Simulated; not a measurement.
**Zn on a Ga site in GaN**

All numbers below come from DFT LDA, scalar-relativistic, plane waves, PAW. Run with 420 eV cutoff, 2×2×2 k-mesh, shifted by half a step, Gaussian smearing of 0.01 eV, collinear spin in charge 0 alone.

Host crystal, relaxed:

```xyz
4
Lattice="3.1518 0.0000 0.0000 -1.5759 2.7295 0.0000 0.0000 0.0000 5.1385" Properties=species:S:1:pos:R:3 pbc="T T T"
Ga    1.5759    0.9098    2.5656
Ga    0.0000    1.8197    5.1349
N     1.5759    0.9098    4.4998
N     0.0000    1.8197    1.9305
```

Supercell of 36 atoms, rows in host cell vectors: 1 -1 1; 1 2 1; -2 -1 1. Atoms relax at the host's cell from a start displaced at random by 0.06 Å near the defect, so other minima may exist. The cell is small, so energies carry finite-size errors of tenths of an eV. The host's Kohn–Sham gap is 2.13 eV. Charged cells are corrected for image charges with the computed static dielectric tensor (mean 10.0) and aligned with the host's potential at far atoms (alignment terms reach 0.04 eV). No band-filling term is added, and the Fermi level counts from the host's valence band top.

Starting moments were lost in some runs.

Defect: Zn on a Ga site at (0.667, 0.333, 0.499) of the host cell.

Problem. Does the neutral defect carry a moment, and how do its surroundings relax?

Solution. It adds no moment. The nearest neighbours before are 4 N at 1.93 Å; after relaxation the atoms near the site are 1 N at 1.97 Å, 3 N at 1.98 Å; the largest move is 0.06 Å.

Problem. Charges 0, -1 were computed. Which is stable where in the gap?

Solution. Among the charges computed the stable one is 0 at the valence band top, changing to -1 at 0.27 eV. In charge 0 the cell has partly filled bands: a level of the defect may be part filled, the carrier may sit in the host's bands, or levels may cross between the k points, so transitions that involve it are doubtful. Levels between neighbouring charges: (0/-1) 0.27 eV.

Cost: 3 runs of about 42 core-minutes in all, on AMD EPYC (Zen 3) (shared hosts).